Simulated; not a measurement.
Debugging an equation of state with a fit of Mo, space group P6/mmm (unnamed code's Python interface).

The script, `eos.py`:
```python
# -*- coding: utf-8 -*-
import dft as az
import numpy as np

params = {
    "sigma": 0.1,
    "cutoff": 500,
    "functional": "r2SCAN",
    "beta": 1.9,
    "max_scf": 95,
    "kgrid": (12, 12, 11),
}

vectors0 = np.array([
    [2.73551, 0.0, 0.0],
    [-1.367755, 2.369021, 0.0],
    [0.0, 0.0, 2.555181],
])
sites = [
    ("Mo", (0.0, 0.0, 0.5)),
]


def make_crystal(cell):
    crystal = az.Crystal(lattice=az.Lattice.of(cell))
    for symbol, position in sites:
        crystal = crystal.atom(symbol, position)
    return crystal

volumes, energies, pressures = [], [], []
for scale in np.linspace(0.94, 1.06, 7):
    cell = vectors0 * scale ** (1 / 3)
    calculation = (
        make_crystal(cell).calculation()
        .occupations(az.OccupationsMethod.FERMI_DIRAC, width=params["sigma"])
        .basis(params["cutoff"])
        .functional(params["functional"])
        .mixing("anderson", beta=params["beta"], ndim=2)
        .scf(max_iterations=params["max_scf"])
        .kpoints(*params["kgrid"])
        .stress()
    )
    report = calculation.run(threads=1, pin="off").report
    volumes.append(abs(np.linalg.det(cell)) / len(sites))
    energies.append(report["free_energy_ev"] / len(sites))
    pressures.append(np.trace(report["stress_gpa"]) / 3)
    print(f"V = {volumes[-1]:8.4f} A^3/atom  F = {energies[-1]:.5f} eV/atom  P = {pressures[-1]:8.3f} GPa")

x = np.array(volumes) ** (-2 / 3)
poly = np.polynomial.Polynomial.fit(x, energies, 3).convert()
roots = poly.deriv().roots()
x0 = min((r.real for r in roots if abs(r.imag) < 1e-9 and poly.deriv(2)(r.real) > 0), key=lambda r: abs(r - x.mean()))
v0 = x0 ** -1.5
b0 = 4 / 9 * poly.deriv(2)(x0) * v0 ** (-7 / 3) * 160.21766
b1 = 4 + 2 / 3 * x0 * poly.deriv(3)(x0) / poly.deriv(2)(x0)
print(f"V0 = {v0:.4f} A^3/atom, B0 = {b0:.1f} GPa, dB/dP = {b1:.2f}")
```

```console
$ python eos.py
Traceback (most recent call last):
  File "eos.py", line 43, in <module>
    report = calculation.run(threads=1, pin="off").report
             ~~~~~~~~~~~~~~~^^^^^^^^^^^^^^^^^^^^^^
  ...
dft.RefusalError: invalid value for `scf.mixing.beta`: must be finite and in (0, 1]; got 1.9
```
(Library frames cut from the traceback.)

Find the fault and give the corrected script.

The fault: the mixing step is too large. The change:

```diff
--- before
+++ after
@@ -8,3 +8,2 @@
     "functional": "r2SCAN",
-    "beta": 1.9,
     "max_scf": 95,
@@ -37,3 +36,2 @@
         .functional(params["functional"])
-        .mixing("anderson", beta=params["beta"], ndim=2)
         .scf(max_iterations=params["max_scf"])
```

The mended script runs so:

Running `python eos.py` prints:
```text
V =  15.5653 A^3/atom  F = -4966.62615 eV/atom  P =   14.904 GPa
V =  15.8964 A^3/atom  F = -4966.65112 eV/atom  P =    9.356 GPa
V =  16.2276 A^3/atom  F = -4966.66521 eV/atom  P =    4.356 GPa
V =  16.5588 A^3/atom  F = -4966.66947 eV/atom  P =   -0.153 GPa
V =  16.8900 A^3/atom  F = -4966.66488 eV/atom  P =   -4.221 GPa
V =  17.2212 A^3/atom  F = -4966.65229 eV/atom  P =   -7.891 GPa
V =  17.5523 A^3/atom  F = -4966.63249 eV/atom  P =  -11.204 GPa
V0 = 16.5470 A^3/atom, B0 = 214.7 GPa, dB/dP = 4.15
```

Reading the output:
- Absolute energies stand on the zero of these potentials, so only differences at equal settings mean something.
- Spin is left out of this run.
- Shape and fractional positions are held along the curve, so the bulk modulus is an upper value where they are free to relax, by a factor of two or more in layered or hydrogen-bonded cells.
- The mesh is modest for a metal, so energies can be off by several to tens of meV an atom and pressures by half a GPa or more; differences at equal mesh fare better.
- Pressure is positive in compression.
- This isn't the structure that Mo takes at ambient conditions.
- Timing: 19 s on 1 thread of Arm Neoverse V2 (shared host), peak memory 0.41 GiB.
